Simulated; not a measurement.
Density of states of AgAsSe2 (R-3m, a = 3.922 Å, b = 3.922 Å, c = 19.651 Å, α = 90.00°, β = 90.00°, γ = 120.00°), in states per eV and primitive cell, averaged over bins of 0.5 eV. Level of theory: DFT PBE, scalar-relativistic, plane waves, PAW.

Plane waves to 420 eV, a k mesh through Γ of 12×12×12 on the computed 4-atom cell and Gaussian smearing (0.10 eV); no spin polarisation.

The cell is relaxed at this level. The states (both spins) are summed by tetrahedra on a 18×18×18 mesh at the self-consistent density. Energies are bin centres; the table starts no lower than −8 eV and ends at 6 eV, or lower where the solved bands end.

The gap is zero at this level, with almost no states at the Fermi level.

| E − E_F (eV) | total | Se 4p | Ag 4d | As 4p | Ag 5s |
| --- | --- | --- | --- | --- | --- |
| -6.00 | 1.49 | 0.81 | 0.16 | 0.44 | 0.05 |
| -5.50 | 2.09 | 1.11 | 0.31 | 0.56 | 0.07 |
| -5.00 | 3.83 | 1.67 | 1.22 | 0.72 | 0.14 |
| -4.50 | 5.89 | 1.64 | 3.62 | 0.37 | 0.14 |
| -4.00 | 7.38 | 1.30 | 5.62 | 0.25 | 0.07 |
| -3.50 | 7.01 | 1.31 | 4.98 | 0.50 | 0.09 |
| -3.00 | 3.67 | 1.23 | 1.64 | 0.60 | 0.09 |
| -2.50 | 3.01 | 1.53 | 0.67 | 0.56 | 0.10 |
| -2.00 | 2.64 | 1.62 | 0.41 | 0.34 | 0.09 |
| -1.50 | 2.60 | 1.81 | 0.36 | 0.22 | 0.06 |
| -1.00 | 2.56 | 1.77 | 0.38 | 0.17 | 0.04 |
| -0.50 | 1.54 | 1.07 | 0.21 | 0.08 | 0.01 |
| 0.00 | 0.39 | 0.22 | 0.04 | 0.06 | 0.03 |
| 0.50 | 0.89 | 0.20 | 0.01 | 0.42 | 0.17 |
| 1.00 | 2.05 | 0.61 | 0.03 | 0.91 | 0.28 |
| 1.50 | 2.04 | 0.69 | 0.03 | 0.97 | 0.14 |
| 2.00 | 2.99 | 1.10 | 0.05 | 1.45 | 0.06 |
| 2.50 | 2.28 | 0.93 | 0.06 | 1.02 | 0.06 |
| 3.00 | 1.23 | 0.52 | 0.03 | 0.54 | 0.03 |
| 3.50 | 0.40 | 0.18 | 0.01 | 0.18 | 0.01 |
| 4.00 | 0.35 | 0.07 | 0.00 | 0.02 | 0.14 |
| 4.50 | 1.71 | 0.33 | 0.00 | 0.13 | 0.52 |
| 5.00 | 2.25 | 0.37 | 0.00 | 0.16 | 0.51 |
| 5.50 | 2.83 | 0.37 | 0.00 | 0.17 | 0.42 |

The columns after the total are the main Löwdin projections on the occupied valence shells of the potentials; 2 others are left out. The rest of the total lies in those, in shells that are empty in the free atom, which aren't projected, and between the atoms.

Cost: 1 run of about 1.1 core-minutes, on Intel Xeon 6975P-C (Granite Rapids) (shared hosts).